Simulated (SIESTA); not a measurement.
Crystal: SiO2.

```
Si O
1.0
     4.91656    0.00000    0.00000
    -2.45828    4.25786    0.00000
     0.00000    0.00000    5.43163
Si O
3 6
Direct
  0.46880 0.00000 0.66667
  0.53120 0.53120 0.00000
  0.00000 0.46880 0.33333
  0.73144 0.14454 0.45218
  0.85546 0.58690 0.11885
  0.41310 0.26856 0.78551
  0.26856 0.41310 0.21449
  0.58690 0.85546 0.88115
  0.14454 0.73144 0.54782
```

The cell comes from a database or a generator and needn't be the stable form of this composition.

Base run:

- Program: SIESTA 5.4.2
- Functional: PW91
- Potentials or basis: PseudoDojo 0.4 standard (PBE files)
- Basis: DZP (energy shift 0.003 Ry)
- Grid cutoff: 800 Ry
- Energy shift: 0.003 Ry
- k mesh: 6 × 6 × 5
- Occupations: fermi-dirac, width 0.05 eV
- Spin: no spin polarisation

Its results: band gap on the k mesh 6.05 eV, indirect (least direct gap 6.36 eV); pressure 7.6 GPa; largest force 0.642 eV/Å.

Q: After a change of settings the same cell gave: band gap on the k mesh 6.20 eV, indirect (least direct gap 6.50 eV); pressure 8.9 GPa; largest force 0.657 eV/Å. Which change was it?
A. functional from PW91 to revPBE
B. functional from PW91 to PBE
C. functional from PW91 to BLYP
D. functional from PW91 to AM05; potentials or basis from PseudoDojo 0.4 standard (PBE files) to PseudoDojo 0.4 standard (PBEsol files)

A: A.

revPBE binds less tightly than PW91, so the same cell stands under more pressure.

Caveats: the potentials were made for another functional, which shifts forces and pressure; the basis of atomic orbitals isn't converged, which shifts pressures, moduli and gaps.

Time and hardware: 9 timed runs behind this (inputs of 9 atoms) took 1.9 to 2 min of wall time each (median 1.9 min), on one thread of AMD EPYC 7R43 (Zen 3). For example: PBEsol band structure, 1.9 min; PBE band structure, 1.9 min; revPBE band structure, 1.9 min; AM05 band structure, 2 min; BLYP band structure, 2 min; PW91 band structure, 2 min. This isn't a like-for-like benchmark. The hosts were shared with other jobs.
